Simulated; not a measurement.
Runs of the program on LaP. It takes space group Fm-3m (No. 225, cubic). The conventional cell has a = 6.025 Å, b = 6.025 Å, c = 6.025 Å, α = 90.00°, β = 90.00°, γ = 90.00°. La (site symmetry m-3m) has 6 P at 3.01 Å as nearest neighbours. Around P (site symmetry m-3m) lie 6 La at 3.01 Å.

```tsv
task	level	cell	points for each segment of the path	gap on the mesh (eV)	pressure (GPa)
band structure	BLYP	as given	14	none	(a)
relaxation of cell and atoms	PBE	relaxed	-	none	0.0
relaxation of the atoms	PBE	atoms relaxed	-	none	1.0
band structure	PBE	as given	14	none	1.0
band structure	RPBE	as given	14	none	2.8
band structure	PBEsol	as given	14	none	-1.7
band structure	revPBE	as given	14	none	(b)
band structure	LDA	as given	14	none	-3.2
```

Alike in all rows: potentials or basis built-in PAW; no spin polarisation; k mesh 8 × 8 × 8; cutoff (eV) 420; smearing fermi-dirac 0.05 eV.

Problem. Estimate the missing entries.

Solution. (a) 4.9; (b) 2.3.

Caveats: spin-orbit coupling is left out, which moves the levels of the heavy elements (some runs); the PAW data sets come from PBE, with cores solved anew for the run's functional, which leaves a small shift of forces and pressure (some runs); the plane-wave basis is chosen anew once the cell has moved, so the energies of steps on either side of that aren't comparable (some runs); the relaxation stopped at its first step, so nothing moved (some runs); the thresholds are loose for stress (some runs).

A k mesh can miss the band edges, and the runs leave out spin-orbit coupling on La.

A gap of «none» marks a metal or a gap under the smearing width.

Run times: 8 timed runs behind this (inputs of 2 atoms) needed 0.8 to 2.8 s of wall time each (median 1.5 s), on 2 threads of Arm Neoverse V2. For example: PBE relaxation, 0.8 s; PBE band structure, 1.4 s; RPBE band structure, 1.5 s; LDA band structure, 1.5 s; PBEsol band structure, 2 s; PBE cell relaxation, 2.8 s. The times give a sense of scale, and aren't a controlled comparison. The hosts were shared, and the program was a development build.
